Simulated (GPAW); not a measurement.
Runs of GPAW 26.7.0 on CuO. The structure is orthorhombic, space group Cccm (No. 66). Conventional cell: a = 3.982 Å, b = 4.307 Å, c = 5.156 Å, α = 90.00°, β = 90.00°, γ = 90.00°. Cu (site symmetry 2/m) has 4 O at 1.95 Å as nearest neighbours. Around O (site symmetry 222) lie 4 Cu at 1.95 Å. Measurements of this composition are mostly on another form, of space group No. 15.

| level | U | pressure (GPa) |
| --- | --- | --- |
| PBEsol+U | Cu d U = 3 eV | -3.9 |
| PBEsol+U | Cu d U = 1 eV | -3.8 |
| PBEsol+U | Cu d U = 8 eV | (b) |
| PBEsol+U | Cu d U = 2 eV | -3.9 |
| PBEsol | - | -3.7 |
| PBEsol+U | Cu d U = 4 eV | (a) |
| PBEsol+U | Cu d U = 6 eV | -4.1 |

Alike in all rows: task band structure; potentials or basis PAW data sets generated in the run's folder for this functional, pw; no spin polarisation; cell as given; k mesh 7 × 7 × 4; cutoff (eV) 800; smearing fermi-dirac 0.05 eV.

Q: Fill in the values left out.

A: (a) -4.0; (b) -4.3.

Caveats: with this Cu data set, volumes or pressures lay over 1.5 % or 2 GPa off other programs in two to four cells of ten; the run has no spin polarisation; U without spin polarisation on a metal has little footing (some runs).

Wall time of the runs with 4 atoms in the input: PBEsol+U band structure (6 runs), 2.5 to 2.6 min each; PBEsol band structure, 2.6 min. They ran on one thread of Arm Neoverse V2. This isn't a like-for-like benchmark. The hosts were shared, so the times are rough.
